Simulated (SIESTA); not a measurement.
BaF2 under changes of volume

One of the cells (18.168 Å³/atom); the others are scaled copies at fixed shape and fractional positions:

```
Ba F
1.0
     4.48490    0.00000    0.00000
    -2.24245    3.88403    0.00000
     0.00000    0.00000    6.25784
Ba F
2 4
Direct
  0.66667 0.33333 0.75000
  0.33333 0.66667 0.25000
  0.33333 0.66667 0.75000
  0.66667 0.33333 0.25000
  0.00000 0.00000 0.00000
  0.00000 0.00000 0.50000
```

The cell comes from a database or a generator and needn't be the stable form of this composition.

| Property | Result |
| --- | --- |
| Program | SIESTA 5.4.2 |
| Functional | PBEsol |
| Potentials or basis | PseudoDojo 0.4 standard (PBEsol files) |
| Basis | DZP (energy shift 0.003 Ry; two zetas on semicore shells; d shell added on Ba) |
| Grid cutoff | 800 Ry |
| Energy shift | 0.003 Ry |
| k mesh | 7 × 7 × 5 |
| Occupations | fermi-dirac, width 0.05 eV |
| Spin | no spin polarisation |

```csv
volume (Å³/atom),energy over the lowest point (meV/atom),pressure (GPa),gap on the mesh (eV)
16.743,0.00,-0.6,5.97
17.099,2.89,-2.0,5.84
17.456,8.83,-3.3,5.72
18.168,?,?,?
18.524,41.20,-6.2,5.39
18.881,55.89,-7.0,5.28
```

Question: What does the run at 18.168 Å³/atom give?

Answer: Energy over the lowest point 28.30 meV/atom; pressure -5.4 GPa; gap on the mesh 5.50 eV.

Worked out: A Birch-Murnaghan fit of order 3 (a polynomial in V^(-2/3)) to the other rows has its minimum at 16.62 Å³/atom, just outside them, with B0 = V·E''(V) = 76 GPa and B' = 5.3 at fixed shape and positions, which overstates the stiffness. It gives 28.30 meV/atom at 18.168 Å³/atom, against the run's 28.30, and -dE/dV = -5.4 GPa, against -5.4. A straight line through the other rows of the gap, of slope -5.69 eV per unit of ln V (its deformation potential), gives 5.50 eV, against the run's 5.50.

Energies are extrapolated to zero smearing.

Caveats: this set's barium file shifts pressures by up to 1 GPa against other sets; spin-orbit coupling is left out, which moves the levels of the heavy elements; an odd mesh through Γ misses points on the zone boundary, where band edges often lie; the basis of atomic orbitals isn't converged, which shifts pressures, moduli and gaps.

Time and hardware: 6 timed runs behind this (PBEsol single point; inputs of 6 atoms) needed 78 to 94 s of wall time each (median 88 s), on one thread of Arm Neoverse V1. Launch command of the longest: `siesta BaF2.fdf > BaF2.out 2>&1`. The hosts were shared, so the times are rough.
